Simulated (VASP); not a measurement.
Crystal: ScCu.

```xyz
2
Lattice="3.2560 0.0000 0.0000 0.0000 3.2560 0.0000 0.0000 0.0000 3.2560" Properties=species:S:1:pos:R:3 pbc="T T T"
Cu    0.0000    0.0000    0.0000
Sc    1.6280    1.6280    1.6280
```

| Quantity | Value |
| --- | --- |
| Program | VASP 6.6.1 |
| Task | single point |
| Functional | PBE |
| Potentials or basis | VASP PAW PBE potentials, release 64 (Cu, Sc_sv) |
| Cutoff | 520 eV |
| k mesh | 8 × 8 × 8 |
| Occupations | fermi-dirac, width 0.05 eV |
| Spin | no spin polarisation |

On this cell: pressure 0.5 GPa; largest force zero by symmetry; band gap on the k mesh none (metal or under the smearing width).

The same run follows on a disturbed copy (atoms moved at random, drawn with an rms of 0.05 Å):

```
CELL_PARAMETERS angstrom
3.25600 0.00000 0.00000
0.00000 3.25600 0.00000
0.00000 0.00000 3.25600
ATOMIC_POSITIONS crystal
Cu 0.98844 0.99976 0.99453
Sc 0.48719 0.49766 0.50036
```

Question: What changes?

Answer: The energy (extrapolated to zero smearing) moves by +0.3 meV/atom; pressure 0.5 GPa; largest force 0.070 eV/Å; band gap on the k mesh none (metal or under the smearing width).

Forces on the atoms (eV/Å):
```
Cu  -0.014 -0.023  0.064
Sc   0.014  0.023 -0.064
```

Timing: of two timed runs behind this (PBE single point; inputs of 2 atoms), the shorter took 12 s of wall time and the longer 67 s, on one MPI rank of Intel Xeon Platinum 8488C (Sapphire Rapids). Launch command: `mpirun -np 1 vasp_std > vasp.out`. The hosts were shared with other jobs, which can slow a run.
